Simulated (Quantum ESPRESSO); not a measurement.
**TiS3: equation of state with PBEsol**

Crystal: TiS3.

```
Ti S
1.0
     4.94760    0.00000    0.00000
     0.00000    3.37870    0.00000
    -1.15954    0.00000    8.67071
Ti S
2 6
Direct
  0.71280 0.75000 0.84900
  0.28720 0.25000 0.15100
  0.11170 0.75000 0.32700
  0.88830 0.25000 0.67300
  0.23990 0.75000 0.94860
  0.76010 0.25000 0.05140
  0.53860 0.75000 0.32360
  0.46140 0.25000 0.67640
```

```
Program             : Quantum ESPRESSO 7.5
Task                : equation of state
Functional          : PBEsol
Potentials or basis : GBRV 1.5 PBEsol
Cutoff              : 612 eV
Density cutoff      : 4898 eV
k mesh              : 5 × 7 × 3
Occupations         : fermi-dirac, width 0.05 eV
Spin                : no spin polarisation
Mixing beta         : 0.5
Most SCF iterations : 120
SCF threshold       : 1.6e-09 Ry
```

```yaml
Equilibrium_volume: 17.63 Å³/atom
Bulk_modulus_at_fixed_shape_and_positions: 107 GPa
Pressure_derivative_of_the_bulk_modulus: 4.2
```

Energy against volume, from the lowest point:
| volume (Å³/atom) | energy (meV/atom) |
| --- | --- |
| 17.031 | 6.81 |
| 17.393 | 0.73 |
| 17.756 | 0.00 |
| 18.118 | 4.08 |
| 18.480 | 12.49 |
| 18.843 | 24.79 |
| 19.205 | 40.59 |

All runs of the series together: 8.7 min on 2 threads of Intel(R) Xeon(R) 6975P-C (Granite Rapids) (shared host).

Caveat: the cell was scaled at fixed shape and fractional positions, which overstates the stiffness of a crystal with free parameters, most of all of layers and chains; this functional lacks dispersion, which binds the layers, so the pressure and a relaxed spacing across them are unreliable.
